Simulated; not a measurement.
Runs of the program on ZrSe2. Symmetry: P-3m1, No. 164, trigonal system. The conventional cell has a = 3.798 Å, b = 3.798 Å, c = 6.192 Å, α = 90.00°, β = 90.00°, γ = 120.00°. Around Zr (site symmetry -3m) lie 6 Se at 2.68 Å. Se (site symmetry 3m) is surrounded by 3 Zr at 2.68 Å.

| task | level | spin | cell | k mesh | cutoff (eV) | smearing | atoms under strain | points for each segment of the path | gap on the mesh (eV) | pressure (GPa) | relaxed volume (Å³/atom) | largest force (eV/Å) |
| --- | --- | --- | --- | --- | --- | --- | --- | --- | --- | --- | --- | --- |
| elastic constants | PBEsol | off | as given | 6 × 6 × 4 | 420 | fixed | clamped | - | 0.31 | -1.1 | - | 0.07 |
| band structure | r2SCAN | off | as given | 8 × 8 × 5 | 500 | fermi-dirac 0.05 eV | - | 14 | 0.71 | (b) | - | 0.15 |
| relaxation of cell and atoms | LDA | off | relaxed | 8 × 8 × 5 | 420 | fermi-dirac 0.05 eV | - | - | - | 0.0 | 23.44 | - |
| single point | PBE | off | as given | 8 × 8 × 5 | 420 | gaussian 0.012 eV | - | - | 0.41 | (a) | - | 0.28 |
| band structure | PBE | SOC, no magnetisation | as given | 6 × 6 × 4 | 420 | fermi-dirac 0.05 eV | - | 14 | 0.24 | 2.0 | - | 0.28 |
| band structure | LDA | off | as given | 8 × 8 × 5 | 420 | fermi-dirac 0.05 eV | - | 14 | 0.33 | -3.2 | - | 0.08 |
| relaxation of cell and atoms | BLYP | off | relaxed | 8 × 8 × 5 | 420 | fermi-dirac 0.05 eV | - | - | 0.74 | 0.0 | 41.21 | - |

Alike in all rows: potentials or basis built-in PAW.

Q: Fill in the values left out.

A: (a) 1.9; (b) 1.4.

Caveats: the PAW data sets come from PBE, with cores solved anew for the run's functional, which leaves a small shift of forces and pressure (some runs); this functional lacks dispersion, which binds the layers, so the pressure and a relaxed spacing across them are unreliable (some runs); the plane-wave basis is chosen anew once the cell has moved, so the energies of steps on either side of that aren't comparable (some runs); odd divisions of the mesh miss points on the zone boundary, where band edges often lie, so the gap on the mesh can be too wide (some runs); the volume moved by over 15 % (some runs); this functional lacks dispersion, which binds the layers, so the pressure and a relaxed spacing across them are unreliable, and here the layers came unbound (some runs); the volume moved by +60 % from the deposited cell, more than functionals usually miss (some runs).

A k mesh can miss the band edges, and rows without SOC leave out spin-orbit coupling on Se, Zr.

Wall-clock times with 3 atoms in the input: PBE single point, 8.2 s; LDA band structure, 20 s; r2SCAN band structure, 27 s; PBEsol elastic-constant run, 44 s; LDA cell relaxation, 48 s; PBE band structure with spin-orbit coupling, 1.9 min; BLYP cell relaxation, 4.4 min. They ran on 2 threads of Intel Xeon at 2.5 GHz (Skylake/Cascade Lake). Launch command: `dft run input.yaml --threads 2 --pin off --max-ram 5632MiB --backend cpu --events-out ev --progress --plain --runs-dir out`. This isn't a like-for-like benchmark. The hosts were shared, and the program was a development build.
